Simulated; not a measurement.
## Energies and gaps of 3 cells of ZnSe

3 cells of ZnSe were relaxed with r2SCAN in a PAW code. Computed values for non-magnetic cells; some structures come from databases, others from prototypes and may be hypothetical.

- h-MgO type (coordination lost): space group P6_3/mmc (No. 194), hexagonal; conventional cell a = 4.151 Å, c = 6.175 Å, 23.04 Å³ an atom. Around Zn lie 3 Se at 2.40 Å; around Se lie 3 Zn at 2.40 Å.
- zincblende: it is cubic, F-43m (No. 216); conventional cell a = 5.665 Å, 22.72 Å³ an atom. Around Zn lie 4 Se at 2.45 Å; around Se lie 4 Zn at 2.45 Å.
- database P6_3mc (4 atoms): it is hexagonal, P6_3mc (No. 186); conventional cell a = 4.000 Å, c = 6.569 Å, 22.75 Å³ an atom. Zn has 4 Se at 2.45–2.46 Å; Se has 4 Zn at 2.45–2.46 Å.

Energies are counted from the lowest cell, each relaxed with the functional named (k spacing about 0.3 1/Å); gaps are on the r2SCAN cells (d direct, i indirect).
```json
{"structure": "h-MgO type (coordination lost)", "space group": "P6_3/mmc", "volume (Å³/atom)": "23.04", "E, r2SCAN (meV/atom)": "194", "E, PBE (meV/atom)": "186", "gap, PBE (eV)": "0.34 d (Γ)", "gap, r2SCAN (eV)": "0.84 d (Γ)", "gap, HSE06 (eV)": "1.38 d (Γ)", "gap, PBE0 (eV)": "2.03 d (Γ)"}
{"structure": "zincblende", "space group": "F-43m", "volume (Å³/atom)": "22.72", "E, r2SCAN (meV/atom)": "0", "E, PBE (meV/atom)": "0", "gap, PBE (eV)": "1.29 d (Γ)", "gap, r2SCAN (eV)": "1.87 d (Γ)", "gap, HSE06 (eV)": "2.42 d (Γ)", "gap, PBE0 (eV)": "3.05 d (Γ)"}
{"structure": "database P6_3mc (4 atoms)", "space group": "P6_3mc", "volume (Å³/atom)": "22.75", "E, r2SCAN (meV/atom)": "4", "E, PBE (meV/atom)": "6", "gap, PBE (eV)": "1.33 d (Γ)", "gap, r2SCAN (eV)": "1.92 d (Γ)", "gap, HSE06 (eV)": "2.46 d (Γ)", "gap, PBE0 (eV)": "3.08 d (Γ)"}
```

Among these cells the lowest with r2SCAN is zincblende, 4 meV an atom below the next, database P6_3mc (4 atoms). Other structures, not computed here, could lie lower. PBE agrees on the lowest cell. The start from another database entry ended in the same structure as one of these cells.

Against zincblende (HSE06 gap 2.42 eV): h-MgO type (coordination lost) -1.04 eV at +1.4 % volume; database P6_3mc (4 atoms) +0.04 eV at +0.1 % volume.

The runs are scalar-relativistic, without spin-orbit coupling.

The meshes of the hybrids are coarse, so their gaps aren't converged to the digits shown.

Time and hardware: 24 timed runs behind this (inputs of 2 to 4 atoms) took 2.1 s to 12 min of wall time each (median 42 s), on 2 threads of Arm Neoverse N1 or Intel Xeon at 2.5 GHz (Skylake/Cascade Lake), where recorded. For example: PBE band structure (4 runs), 2.1 to 27 s each; PBE relaxation (4 runs), 9.3 to 73 s each; r2SCAN single point (3 runs), 3.5 to 46 s each; r2SCAN relaxation (4 runs), 14 to 67 s each; HSE06 single point (3 runs), 78 s to 12 min each; PBE0 single point (3 runs), 76 s to 11 min each. The times give a sense of scale, and aren't a controlled comparison. Some hosts were shared, so the times are rough. The program was a development build.
